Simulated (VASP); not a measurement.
SrMg2N2:

```
CELL_PARAMETERS angstrom
3.64361 0.00000 0.00000
-1.82180 3.15546 0.00000
0.00000 0.00000 6.39976
ATOMIC_POSITIONS crystal
Sr 0.00000 0.00000 0.50000
Mg 0.33333 0.66667 0.13140
Mg 0.66667 0.33333 0.86860
N 0.33333 0.66667 0.77946
N 0.66667 0.33333 0.22054
```

The cell comes from a database or a generator and needn't be the stable form of this composition.

```yaml
Program: VASP 6.6.1
Task: single point
Functional: PBE
Potentials_or_basis: VASP PAW PBE potentials, release 64 (Sr_sv, Mg, N)
Cutoff: 520 eV
k_mesh: 8 × 8 × 4
Occupations: fermi-dirac, width 0.05 eV
Spin: no spin polarisation
```

On this cell: pressure -0.3 GPa; largest force 0.031 eV/Å; band gap on the k mesh 1.68 eV, direct.

The same run follows on a disturbed copy (atoms moved at random, drawn with an rms of 0.05 Å):

```
Sr Mg N
1.0
     3.64361    0.00000    0.00000
    -1.82180    3.15546    0.00000
     0.00000    0.00000    6.39976
Sr Mg N
1 2 2
Cartesian
  -0.0245 0.0173 3.1841
  -0.0166 2.0979 0.8144
  1.7709 1.0527 5.5516
  0.0099 2.1359 4.9922
  1.8159 1.0571 1.3939
```

Q: What changes?

A: The energy moves by +3.1 meV/atom; pressure -0.1 GPa; largest force 0.378 eV/Å; band gap on the k mesh 1.67 eV, direct.

Forces on the atoms (eV/Å):
```
Sr   0.012 -0.029 -0.017
Mg  -0.010  0.113  0.129
Mg   0.360  0.112 -0.028
N   -0.274 -0.168 -0.105
N   -0.089 -0.028  0.020
```

Stress tensor (GPa, compression positive):
```
-0.16 -0.31 -0.08
-0.31 -0.02  0.19
-0.08  0.19 -0.08
```

A k mesh can miss the band edges.

Of two timed runs behind this (PBE single point; inputs of 5 atoms), the shorter took 48 s of wall time and the longer 2.8 min, on one MPI rank of Intel Xeon Platinum 8488C (Sapphire Rapids). Launch command: `mpirun -np 1 vasp_std > vasp.out`. The hosts were shared with other jobs, which can slow a run.
